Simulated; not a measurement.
# SrMg2Sb2: testing the settings of optics runs

Aim: run 2 optics inputs for SrMg2Sb2 as typed, and read from each log whether it ends well.

Program: an electronic-structure code. Level of theory: plane waves, PAW; the settings change from run to run, as each input shows. These are calculated values, not measurements.

## (1) Starting point

The structure is trigonal, space group P-3m1 (No. 164). Conventional cell: a = 4.724 Å, b = 4.724 Å, c = 7.862 Å, α = 90.00°, β = 90.00°, γ = 120.00°. Around Sr (site symmetry -3m) lie 6 Sb at 3.40 Å. Mg (site symmetry 3m) has 4 Sb at 2.87 to 2.90 Å as nearest neighbours. Sb (site symmetry 3m) is surrounded by 4 Mg at 2.87 to 2.90 Å.

Coordinates:

```cif
data_structure
_symmetry_space_group_name_H-M 'P 1'
_symmetry_Int_Tables_number 1
_cell_length_a 4.7240
_cell_length_b 4.7240
_cell_length_c 7.8617
_cell_angle_alpha 90.000
_cell_angle_beta 90.000
_cell_angle_gamma 120.000
_cell_volume 151.94
loop_
_atom_site_label
_atom_site_type_symbol
_atom_site_fract_x
_atom_site_fract_y
_atom_site_fract_z
_atom_site_occupancy
Sr1 Sr 0.00000 0.00000 0.00000 1
Mg1 Mg 0.33333 0.66667 0.62741 1
Mg2 Mg 0.66667 0.33333 0.37259 1
Sb1 Sb 0.33333 0.66667 0.25808 1
Sb2 Sb 0.66667 0.33333 0.74192 1
```

Cell and atoms come from an earlier r2SCAN relaxation. Spin-orbit coupling, which matters for Sb, is in the runs so named alone.


## (2) Run 1

The input, input.yaml:

```yaml
crystal:
  lattice:
    - [4.7240204179, 0.0, 0.0]
    - [-2.362010209, 4.0911216899, 0.0]
    - [0.0, 0.0, 7.8616864685]
  atoms:
    - { symbol: Sr, position: [0.0, 0.0, 0.0] }
    - { symbol: Mg, position: [0.3333333333, 0.6666666667, 0.6274139479] }
    - { symbol: Mg, position: [0.6666666667, 0.3333333333, 0.3725860521] }
    - { symbol: Sb, position: [0.3333333333, 0.6666666667, 0.2580760724] }
    - { symbol: Sb, position: [0.6666666667, 0.3333333333, 0.7419239276] }
kpoints:
  mp_grid: { grid: [6, 6, 2] }
hamiltonian:
  xc: pbesol
scf:
  occupations: { method: fixed }
output:
  optics:
    e_range: [0, 15]
    de: 0.1
    sigma: -0.1
    scissors: 0.3
    scheme: fermi_dirac
    bands: { spectra_wanted_up_to: 15 }
```

The run is started by

```sh
> dft run input.yaml --threads 2 --pin off --max-ram 20275MiB --backend cpu --events-out ev --progress --plain --runs-dir out
```

The log of the run:

```text
Error: invalid value for `output.optics.sigma`: must be finite and > 0; got -0.1 eV
```

It took 0.12 s on 2 threads of AMD EPYC 7R13 (Zen 3), shared host; peak memory 0.19 GiB.

What is wrong: The program refused the input. The broadening is negative. To mend it, type a small positive width, such as 0.1 eV.

## (3) Run 2

input.yaml: that of step 2 with these lines changed.

```diff
@@ -14,12 +14,14 @@
 hamiltonian:
-  xc: pbesol
+  xc: pbe
 scf:
-  occupations: { method: fixed }
+  occupations: { method: fermi_dirac, width: 0.02 }
+  n_extra_bands: 36
+magnetization:
+  noncollinear: true
+  spin_orbit: true
 output:
-  optics:
-    e_range: [0, 15]
-    de: 0.1
-    sigma: -0.1
-    scissors: 0.3
-    scheme: fermi_dirac
-    bands: { spectra_wanted_up_to: 15 }
+  optics: { e_range: [0, 12], de: 0.05, sigma: 0.1, bands: scf }
+  write_density: true
+  write_potential: true
+  elf: true
+  volumetric_format: npy
```

The log of the run:

```text
scf.n_extra_bands = 36 over 60 filled bands (N_el = 60.0): the run solves 96 bands
Engine: dft, x86_64-unknown-linux-gnu
Pseudopotentials: kind: paw_fr
Pseudopotential: Sr, paw_fr, valence charge 10, recommended cutoff 420 eV (normal), Sr.paw#standard-fr
Pseudopotential: Mg, paw_fr, valence charge 10, recommended cutoff 420 eV (normal), Mg.paw#standard-fr
Pseudopotential: Sb, paw_fr, valence charge 15, recommended cutoff 420 eV (normal), Sb.paw#standard-fr
Functional definition: PBE
  parameter kappa = 0.804
  parameter beta = 0.06672455060314922
  exchange = pbe_x(kappa = kappa, mu = beta*pi^2/3)
  correlation = pbe_c(beta = beta)
non-collinear run that drives no moment, with spin-orbit: no starting moment large enough to seed its density (crystal.atoms[].spin), no starting occupations that ask for one, no magnetisation constraint and no magnetic field, so the semilocal B_xc is pinned to zero
Crystal: 5 atoms, lattice volume = 151.939 Å³
Basis set: ecut = 420 eV, 2949 PW (Γ)
Bands: 96, of which v1, the nominal top of the filled ones, is band 60 counted from 1 (59 counted from 0)
Symmetry: 12 space group operations + 12 with time reversal
Magnetic group: BNS 164.86 (UNI 1316), of the structure as read, at distance tolerance 5.3e-5 Å
k-points: 14 of 72
Projection manifold: j_resolved (fully-relativistic pseudo-atomic orbitals)
Non-local potential: Sr, projectors of the file, l = 0: 3, l = 1: 4, l = 2: 4
Non-local potential: Mg, projectors of the file, l = 0: 3, l = 1: 4, l = 2: 2
Non-local potential: Sb, projectors of the file, l = 0: 2, l = 1: 4, l = 2: 4, l = 3: 4
PAW form: soft (Blöchl's): semilocal exchange-correlation on the pseudo side does not see the compensation charge
PAW one-centre angular grid: Sr, 110 points (default); XC on 64 Gauss nodes
PAW one-centre angular grid: Mg, 110 points (default); XC on 96 Gauss nodes
PAW one-centre angular grid: Sb, 590 points (default); XC on 96 Gauss nodes
Initial density: superposition of atomic densities (chi_scale 0.1, normalization cell, long waves kept (reshape's long-wave potential 0.04 eV rms))
Initial wavefunctions: pseudopotential atomic-orbital guess
Functional: x = pbe(κ = 0.804, μ = 0.2195149727645171), c = pbe(β = 0.06672455060314922)
SCF iter   1: F=—  HF=-20370.799642 eV  |F-HF|=—  |Δ(HF+E_count)|=         —  Δρ=2.97e-2  dr2=2.87e0  dr2_m=0.00e0 (ungated)  ethr=3.10e-3  |M|=0.00e0 ∫|m|=0.00e0 μB  |m|>n=0.0e0 m-floor=0.0e0 τ_xc=0.0e0  β_m=0.30  ⟨swp⟩=9.3  Hψ=4225  notcnv=0  defer=194
preconditioner: auto → Resta (q_TF=auto, 2.337 Å⁻¹)  ε∞=2.8  [insulator: Δε(μ)=0.366 eV  Ē_g=8.965 eV  σ=0.020 eV  W_gap=1.00  n_scr=34 (ndim 8)  ℏωp=12.0 eV  f_vac=0.003  D(μ)=0.00/eV (n_scr^D=0)  ε∞_Penn≈2.8]
spin=Noncollinear: Resta preconditioning applied to the charge; magnetization (m_x, m_y, m_z) channels mix plain (no charge-response kernel on spin).
SCF iter   2: F=—  HF=-20370.262004 eV  |F-HF|=—  |Δ(HF+E_count)|=   5.38e-1  Δρ=1.94e-2  dr2=8.08e-1  dr2_m=0.00e0 (ungated)  ethr=3.10e-3  |M|=0.00e0 ∫|m|=0.00e0 μB  |m|>n=0.0e0 m-floor=0.0e0 τ_xc=0.0e0  β_m=0.47  ⟨swp⟩=1.9  Hψ=816  notcnv=0  defer=420
SCF iter   3: F=—  HF=-20370.126294 eV  |F-HF|=—  |Δ(HF+E_count)|=   1.36e-1  Δρ=7.21e-3  dr2=8.28e-2  dr2_m=0.00e0 (ungated)  ethr=1.35e-3  |M|=0.00e0 ∫|m|=0.00e0 μB  |m|>n=0.0e0 m-floor=0.0e0 τ_xc=0.0e0  β_m=0.72  ⟨swp⟩=3.2  Hψ=812  notcnv=0  defer=422
SCF iter   4: F=—  HF=-20370.138272 eV  |F-HF|=—  |Δ(HF+E_count)|=   1.20e-2  Δρ=1.28e-3  dr2=4.13e-3  dr2_m=0.00e0 (ungated)  ethr=1.38e-4  |M|=0.00e0 ∫|m|=0.00e0 μB  |m|>n=0.0e0 m-floor=0.0e0 τ_xc=0.0e0  β_m=0.73  ⟨swp⟩=2.1  Hψ=654  notcnv=0  defer=420
SCF iter   5: F=—  HF=-20370.138998 eV  |F-HF|=—  |Δ(HF+E_count)|=   7.26e-4  Δρ=4.35e-4  dr2=3.73e-4  dr2_m=0.00e0 (ungated)  ethr=6.88e-6  |M|=0.00e0 ∫|m|=0.00e0 μB  |m|>n=0.0e0 m-floor=0.0e0 τ_xc=0.0e0  β_m=0.85  ⟨swp⟩=2.0  Hψ=798  notcnv=0  defer=420
SCF iter   6: F=—  HF=-20370.139314 eV  |F-HF|=—  |Δ(HF+E_count)|=   3.16e-4  Δρ=1.18e-4  dr2=3.34e-5  dr2_m=0.00e0 (ungated)  ethr=6.21e-7  |M|=0.00e0 ∫|m|=0.00e0 μB  |m|>n=0.0e0 m-floor=0.0e0 τ_xc=0.0e0  β_m=0.92  ⟨swp⟩=2.1  Hψ=770  notcnv=0  defer=420
SCF iter   7: F=—  HF=-20370.139257 eV  |F-HF|=—  |Δ(HF+E_count)|=   5.73e-5  Δρ=2.77e-5  dr2=2.67e-6  dr2_m=0.00e0 (ungated)  ethr=5.57e-8  |M|=0.00e0 ∫|m|=0.00e0 μB  |m|>n=0.0e0 m-floor=0.0e0 τ_xc=0.0e0  β_m=0.96  ⟨swp⟩=2.1  Hψ=602  notcnv=0  defer=420
SCF iter   8: F=—  HF=-20370.139648 eV  |F-HF|=—  |Δ(HF+E_count)|=   3.91e-4  Δρ=9.13e-6  dr2=1.55e-7  dr2_m=0.00e0 (ungated)  ethr=4.45e-9  |M|=0.00e0 ∫|m|=0.00e0 μB  |m|>n=0.0e0 m-floor=0.0e0 τ_xc=0.0e0  β_m=0.98  ⟨swp⟩=2.9  Hψ=1086  notcnv=0  defer=420
SCF iter   9: F=—  HF=-20370.139648 eV  |F-HF|=—  |Δ(HF+E_count)|=   2.06e-7  Δρ=2.32e-6  dr2=9.24e-9  dr2_m=0.00e0 (ungated)  ethr=2.58e-10  |M|=0.00e0 ∫|m|=0.00e0 μB  |m|>n=0.0e0 m-floor=0.0e0 τ_xc=0.0e0  β_m=0.97  ⟨swp⟩=2.0  Hψ=882  notcnv=0  defer=420
SCF iter  10: F=—  HF=-20370.139648 eV  |F-HF|=—  |Δ(HF+E_count)|=   1.07e-8  Δρ=6.12e-7  dr2=5.45e-10  dr2_m=0.00e0 (ungated)  ethr=1.54e-11  |M|=0.00e0 ∫|m|=0.00e0 μB  |m|>n=0.0e0 m-floor=0.0e0 τ_xc=0.0e0  β_m=0.99  ⟨swp⟩=2.0  Hψ=882  notcnv=0  defer=420
SCF iter  11: F=—  HF=-20370.139648 eV  |F-HF|=—  |Δ(HF+E_count)|=  6.98e-10  Δρ=1.55e-7  dr2=6.87e-11  dr2_m=0.00e0 (ungated)  ethr=1.00e-12  |M|=0.00e0 ∫|m|=0.00e0 μB  |m|>n=0.0e0 m-floor=0.0e0 τ_xc=0.0e0  β_m=0.99  ⟨swp⟩=2.0  Hψ=854  notcnv=0  defer=420
SCF iter  12: F=-20370.139648 eV  HF=-20370.139648 eV  |F-HF|=0.00e0  |Δ(HF+E_count)|=  1.82e-11  Δρ=3.37e-8  dr2=2.31e-12  dr2_m=0.00e0 (ungated)  ethr=1.00e-12  |M|=0.00e0 ∫|m|=0.00e0 μB  |m|>n=0.0e0 m-floor=0.0e0 τ_xc=0.0e0  ⟨swp⟩=13.6  Hψ=3953  notcnv=0
SCF 1 converged in 12 iterations: F = -20370.139648 eV  dr2 = 2.31e-12
Optics k sum: 0 of 14 k-points
[...]
```

It took 6.5 min on 1 × NVIDIA H100 80GB HBM3 with 2 threads of AMD EPYC 7R13 (Zen 3), shared host.

The run hit its time limit.

## (4) Summary

```tsv
run	settings	ended	fault	time
1	PBEsol, 6×6×2, fermi-dirac width -0.1 eV, scissors 0.3 eV	refused	the broadening is negative	0.12 s
2	PBE with spin-orbit coupling, 6×6×2, gaussian width 0.1 eV, scissors 0 eV	out of time		6.5 min
```

1 refused, 1 out of time. No run passed without a fault or warning, so no result is quoted.
